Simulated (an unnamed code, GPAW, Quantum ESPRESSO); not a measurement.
# In2Au: programs and potentials compared

```
Au In
1.0
     0.00000    3.25100    3.25100
     3.25100    0.00000    3.25100
     3.25100    3.25100    0.00000
Au In
1 2
Direct
  0.00000 0.00000 0.00000
  0.75000 0.75000 0.75000
  0.25000 0.25000 0.25000
```

Alike in all runs: task band structure; functional PBEsol; k mesh 7 × 7 × 7; occupations fermi-dirac, width 0.05 eV; no spin polarisation; no spin-orbit coupling. Pressure is positive in compression and, in plane waves, holds the error of the finite cutoff.

| program and potentials | plane-wave cutoff (eV) | notes | pressure (GPa) |
| --- | --- | --- | --- |
| Quantum ESPRESSO, GBRV 1.5 PBEsol | 762 | - | 1.11 |
| unnamed code, all-electron LAPW, scalar-relativistic | - | - | 1.50 |
| GPAW, PAW data sets generated for this functional | 600 | - | 1.11 |

The pressure spans 1.11 (Quantum ESPRESSO, GBRV 1.5 PBEsol) to 1.50 GPa (unnamed code, all-electron LAPW, scalar-relativistic), with all-electron results at 1.50.

Differences between rows come from potentials, basis sets and numerical settings, since the functional is the same but for its coding. Runs on potential files found faulty are left out.

The unnamed code was a development build. The version of Quantum ESPRESSO was 7.5.
